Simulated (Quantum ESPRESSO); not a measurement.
MoW:

```
W Mo
1.0
     1.57928   -2.23430    0.00000
     1.57928    2.23430    0.00000
     0.00000    0.00000    4.48659
W Mo
1 1
Cartesian
  1.5793 0.0000 2.2433
  0.0000 0.0000 0.0000
```

The cell comes from a database or a generator and needn't be the stable form of this composition.

Base run:

| Quantity | Value |
| --- | --- |
| Program | Quantum ESPRESSO 7.5 |
| Functional | PBEsol |
| Potentials or basis | PseudoDojo 0.4 FR PBEsol standard |
| Cutoff | 1088 eV |
| Density cutoff | 4354 eV |
| k mesh | 10 × 10 × 6 |
| Occupations | fermi-dirac, width 0.05 eV |
| Spin | spin-orbit coupling, no magnetisation |

Its results: band gap on the k mesh none (metal or under the smearing width); pressure -4.8 GPa.

Question: The run is repeated on the same cell with these changes: potentials or basis from PseudoDojo 0.4 FR PBEsol standard to PseudoDojo 0.4.1 SR PBEsol standard; spin from spin-orbit coupling, no magnetisation to no spin polarisation. What comes out?

Answer: Band gap on the k mesh none (metal or under the smearing width); pressure -5.4 GPa.

Caveats: some levels on the path didn't converge (some runs).

Not every run made on this cell is shown here.

Wall times with 2 atoms in the input: PBEsol band structure, 2.6 min; PBEsol band structure with spin-orbit coupling, 13 min. They ran on 2 MPI ranks of Intel Xeon at 2.5 GHz (Skylake/Cascade Lake). The times give a sense of scale, and aren't a controlled comparison. The hosts were shared, so the times are rough.
